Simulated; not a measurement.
## Calculated electric field gradients for TlF3

The cell is a COD entry, its atoms then relaxed with PBE in this cell.

```cif
data_TlF3
_symmetry_space_group_name_H-M 'Pnma'
_symmetry_Int_Tables_number 62
_cell_length_a 5.8250
_cell_length_b 7.0240
_cell_length_c 4.8510
_cell_angle_alpha 90.000
_cell_angle_beta 90.000
_cell_angle_gamma 90.000
loop_
_atom_site_label
_atom_site_type_symbol
_atom_site_symmetry_multiplicity
_atom_site_Wyckoff_symbol
_atom_site_fract_x
_atom_site_fract_y
_atom_site_fract_z
Tl Tl 4 c 0.3719 0.2500 0.0372
F5 F 4 c 0.5277 0.2500 0.6224
F9 F 8 d 0.1673 0.0660 0.3430
```

One atom of each set is listed.

Computed with an electronic-structure code: DFT, PBE, plane waves and PAW, scalar-relativistic, 420 eV cutoff, Γ-centred 4×3×5 k-points, Fermi–Dirac smearing 0.02 eV.

C_Q = eQV_zz/h, which is 24.18 MHz for Q = 1 b and V_zz = 10²¹ V/m²; η = (V_xx − V_yy)/V_zz.

Problem. Which values are expected at the nuclei?

Solution. 

```csv
site,atoms,first shell,"V_xx, V_yy, V_zz (10²¹ V/m²)",η,C_Q (MHz)
Tl,4,8 F at 2.15–2.42 Å,"6.52, 7.65, -14.17",0.08,–
F5,4,"2 Tl at 2.15–2.21 Å, angle 135°; also 1 Tl at 2.98 Å","-2.71, -11.71, 14.42",0.62,–
F9,8,3 Tl at 2.23–2.42 Å,"5.18, 6.40, -11.57",0.11,–
```

At F5 V_zz runs parallel to the line that joins its two neighbours (within 4°). At F9 V_zz stands upright on the plane through its three neighbours (within 4°).

Tl, F have no stable isotope with a ground-state quadrupole moment in the table, so no C_Q is given.

At this cell the PBE pressure is 7 GPa, so with PBE the cell would grow if it were relaxed. Spin–orbit coupling is left out, which by the program's warning shifts gradients at and beside Tl by some per cent, and by up to a factor of two.

The relaxation (5 steps) took 78 s of wall time (79 s of CPU time) and 0.57 GiB at its peak, on 1 thread of Arm Neoverse V1 (aarch64; 8 cores open to the job, memory cap 3.0 GiB, no GPU), a shared host with a load of 0.5 a core.
